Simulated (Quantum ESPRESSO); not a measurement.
Set up this calculation in Quantum ESPRESSO 7.5, as the native input.

```yaml
Task: band structure
Functional: LDA
Potentials_or_basis: GBRV 1.5 LDA
Cutoff: 612 eV
Density_cutoff: 4898 eV
k_mesh: 7 × 7 × 7
Occupations: fermi-dirac, width 0.05 eV
Spin: collinear spin, ferromagnetic start
Starting_moments: "[3.0, 3.0, 3.0, 3.0, 0.0, 0.0, 0.0, 0.0, 0.0, 0.0] μB"
Form_of_the_LDA_correlation: PZ81
Mixing_beta: 0.3
Most_SCF_iterations: 120
SCF_threshold: 2e-09 Ry
```

Crystal: Fe2O3 (Hematite).

```
Fe O
1.0
     2.51900    1.45435    4.59067
    -2.51900    1.45435    4.59067
     0.00000   -2.90869    4.59067
Fe O
4 6
Direct
  0.35530 0.35530 0.35530
  0.14470 0.14470 0.14470
  0.64470 0.64470 0.64470
  0.85530 0.85530 0.85530
  0.55590 0.25000 0.94410
  0.25000 0.94410 0.55590
  0.94410 0.55590 0.25000
  0.44410 0.75000 0.05590
  0.75000 0.05590 0.44410
  0.05590 0.44410 0.75000
```

One way to write it, as run:

pw.in

```
&CONTROL
  calculation = 'scf'
  prefix = 'pwscf'
  outdir = './tmp'
  pseudo_dir = './pseudo'
  tprnfor = .true.
  tstress = .true.
  disk_io = 'low'
/
&SYSTEM
  ibrav = 0
  nat = 10
  ntyp = 2
  ecutwfc = 45
  ecutrho = 360
  nbnd = 67
  occupations = 'smearing'
  smearing = 'fd'
  degauss = 0.00367493
  nspin = 2
  starting_magnetization(1) = 0.1875
  starting_magnetization(2) = 0
/
&ELECTRONS
  conv_thr = 2d-09
  electron_maxstep = 120
  mixing_beta = 0.3
/
ATOMIC_SPECIES
Fe    55.8450 fe_lda_v1.5.uspp.F.UPF
O     15.9990 o_lda_v1.2.uspp.F.UPF
CELL_PARAMETERS bohr
   4.7602201079    2.7483143607    8.6751027295
  -4.7602201079    2.7483143607    8.6751027295
   0.0000000000   -5.4966287215    8.6751027295
ATOMIC_POSITIONS bohr
Fe     0.0000000000    0.0000000000    9.2467919994
Fe     0.0000000000    0.0000000000    3.7658620949
Fe     0.0000000000    0.0000000000   16.7785161891
Fe     0.0000000000    0.0000000000   22.2594460937
O      1.4561513310   -2.9745006326   15.1814297766
O     -3.3040687769    0.2261862719   15.1814297766
O      1.8479174459    2.7483143607   15.1814297766
O     -1.4561513310    2.9745006326   10.8438784119
O      3.3040687769   -0.2261862719   10.8438784119
O     -1.8479174459   -2.7483143607   10.8438784119
K_POINTS automatic
7 7 7 0 0 0
```

bands.in

```
&CONTROL
  calculation = 'bands'
  prefix = 'pwscf'
  outdir = './tmp'
  pseudo_dir = './pseudo'
  disk_io = 'low'
  verbosity = 'high'
/
&SYSTEM
  ibrav = 0
  nat = 10
  ntyp = 2
  ecutwfc = 45
  ecutrho = 360
  nbnd = 67
  occupations = 'smearing'
  smearing = 'fd'
  degauss = 0.00367493
  nspin = 2
  starting_magnetization(1) = 0.1875
  starting_magnetization(2) = 0
/
&ELECTRONS
  conv_thr = 1d-08
  electron_maxstep = 120
  mixing_beta = 0.3
  diago_full_acc = .true.
/
ATOMIC_SPECIES
Fe    55.8450 fe_lda_v1.5.uspp.F.UPF
O     15.9990 o_lda_v1.2.uspp.F.UPF
CELL_PARAMETERS bohr
   4.7602201079    2.7483143607    8.6751027295
  -4.7602201079    2.7483143607    8.6751027295
   0.0000000000   -5.4966287215    8.6751027295
ATOMIC_POSITIONS bohr
Fe     0.0000000000    0.0000000000    9.2467919994
Fe     0.0000000000    0.0000000000    3.7658620949
Fe     0.0000000000    0.0000000000   16.7785161891
Fe     0.0000000000    0.0000000000   22.2594460937
O      1.4561513310   -2.9745006326   15.1814297766
O     -3.3040687769    0.2261862719   15.1814297766
O      1.8479174459    2.7483143607   15.1814297766
O     -1.4561513310    2.9745006326   10.8438784119
O      3.3040687769   -0.2261862719   10.8438784119
O     -1.8479174459   -2.7483143607   10.8438784119
K_POINTS crystal
60
 0.0000000000  0.0000000000  0.0000000000 1
 0.0625000000  0.0000000000  0.0000000000 1
 0.1250000000  0.0000000000  0.0000000000 1
 0.1875000000  0.0000000000  0.0000000000 1
 0.2500000000  0.0000000000  0.0000000000 1
 0.3125000000  0.0000000000  0.0000000000 1
 0.3750000000  0.0000000000  0.0000000000 1
 0.4375000000  0.0000000000  0.0000000000 1
 0.5000000000  0.0000000000  0.0000000000 1
 0.5000000000  0.0389294771 -0.0389294771 1
 0.5000000000  0.0778589542 -0.0778589542 1
 0.5000000000  0.1167884314 -0.1167884314 1
 0.5000000000  0.1557179085 -0.1557179085 1
 0.5000000000  0.1946473856 -0.1946473856 1
 0.5000000000  0.2335768627 -0.2335768627 1
 0.7664231373  0.5000000000  0.2335768627 1
 0.7283626891  0.5000000000  0.2716373109 1
 0.6903022409  0.5000000000  0.3096977591 1
 0.6522417927  0.5000000000  0.3477582073 1
 0.6141813445  0.5000000000  0.3858186555 1
 0.5761208964  0.5000000000  0.4238791036 1
 0.5380604482  0.5000000000  0.4619395518 1
 0.5000000000  0.5000000000  0.5000000000 1
 0.4285714286  0.4285714286  0.4285714286 1
 0.3571428571  0.3571428571  0.3571428571 1
 0.2857142857  0.2857142857  0.2857142857 1
 0.2142857143  0.2142857143  0.2142857143 1
 0.1428571429  0.1428571429  0.1428571429 1
 0.0714285714  0.0714285714  0.0714285714 1
 0.0000000000  0.0000000000  0.0000000000 1
 0.0366788431  0.0000000000 -0.0366788431 1
 0.0733576863  0.0000000000 -0.0733576863 1
 0.1100365294  0.0000000000 -0.1100365294 1
 0.1467153725  0.0000000000 -0.1467153725 1
 0.1833942157  0.0000000000 -0.1833942157 1
 0.2200730588  0.0000000000 -0.2200730588 1
 0.2567519020  0.0000000000 -0.2567519020 1
 0.2934307451  0.0000000000 -0.2934307451 1
 0.3301095882  0.0000000000 -0.3301095882 1
 0.3667884314  0.0000000000 -0.3667884314 1
 0.6332115686  0.3667884314  0.0000000000 1
 0.5888077124  0.4111922876  0.0000000000 1
 0.5444038562  0.4555961438  0.0000000000 1
 0.5000000000  0.5000000000  0.0000000000 1
 0.5666057843  0.5666057843  0.1167884314 1
 0.6332115686  0.6332115686  0.2335768627 1
 0.6141813445  0.6141813445  0.2716373109 1
 0.5951511204  0.5951511204  0.3096977591 1
 0.5761208964  0.5761208964  0.3477582073 1
 0.5570906723  0.5570906723  0.3858186555 1
 0.5380604482  0.5380604482  0.4238791036 1
 0.5190302241  0.5190302241  0.4619395518 1
 0.5000000000  0.5000000000  0.5000000000 1
 0.5000000000  0.0000000000  0.0000000000 1
 0.5444038562  0.0611314052  0.0611314052 1
 0.5888077124  0.1222628105  0.1222628105 1
 0.6332115686  0.1833942157  0.1833942157 1
 0.6776154248  0.2445256209  0.2445256209 1
 0.7220192810  0.3056570261  0.3056570261 1
 0.7664231373  0.3667884314  0.3667884314 1
```

Potentials or basis: GBRV 1.5 LDA.

Launch:

```bash
$ OMP_NUM_THREADS=1 mpirun -n 2 pw.x -nk 2 -in pw.in > pw.out
$ OMP_NUM_THREADS=1 mpirun -n 2 pw.x -nk 2 -in bands.in > bands.out
```

Results of the run:

- Pressure: -22.2 GPa
- Largest force: 1.061 eV/Å
- Band gap on the k mesh: none (metal or under the smearing width)
- Net moment: 12.67 μB per cell
- Absolute moment: 12.68 μB per cell
- Site moments: Fe +2.67; O +0.13 μB
- Valence electrons inside the program's atomic spheres: Fe 12.99; O 5.28

Caveat: so large a pressure means that the cell lies far from this level's equilibrium, or that cutoff or potentials fall short; semilocal functionals often make such compounds metallic where correlation or magnetic order opens a gap, which also shifts bond lengths; only a ferromagnetic start was run, and an antiferromagnetic order may lie lower in energy; forces of over 1 eV/Å show positions far from the minimum, so gaps and moduli don't describe the material at rest.

It took 12 min on 2 MPI ranks on Arm Neoverse V1, with other jobs on the host, peak memory 0.78 GiB a rank.
